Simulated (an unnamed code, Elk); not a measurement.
**Changing the Hamiltonian for KBr**

```
K Br
1.0
     0.00000    3.29250    3.29250
     3.29250    0.00000    3.29250
     3.29250    3.29250    0.00000
K Br
1 1
Cartesian
  0.0000 0.0000 0.0000
  3.2925 3.2925 3.2925
```

Atoms are numbered in the order listed.

The cell is COD entry 1010046, as deposited and not checked against the literature; nothing was relaxed. It is an old determination, and later ones may differ.

These are results of DFT, PBE, all-electron APW+lo, Dirac cores, scalar-relativistic bands in Elk 11.2.3 with local patches, not measurements.

Numerical set-up: a Γ-centred 7×7×7 k mesh, Fermi–Dirac smearing of 0.0136 eV, R·Kmax = 8 on the mean sphere radius, lmax = 10, no spin polarisation; local orbitals for empty d or f shells were added to the species files; the unnamed code's LAPW agrees with Elk's plain run of this crystal within 0.15 eV in the gap (where the two part, Elk's levels and gaps are left out).

Sphere radii are held at K 2.40, Br 2.40 bohr in all runs.

```csv
run,gap on the k mesh (eV),sphere charge K1 (e),sphere charge Br2 (e)
base (PBE),?,17.591,33.540
spin-orbit coupling on,4.32,17.591,33.539
TB-mBJ exchange potential,?,17.659,?
functional PBEsol,4.31,17.586,33.525
```

Q: Give the missing entry: row "base (PBE)", column "gap on the k mesh (eV)".

A: 4.47.

Q: What belongs in the row "TB-mBJ exchange potential", column "sphere charge Br2 (e)"?

A: 33.707.

Q: What belongs in the row "TB-mBJ exchange potential", column "gap on the k mesh (eV)"?

A: 6.98.

TB-mBJ is a potential without an energy functional, made for band gaps.

Wall time with 2 atoms in the input: unnamed code, 11 s on one thread of Arm Neoverse V1. The hosts were shared, and the unnamed code was a development build.
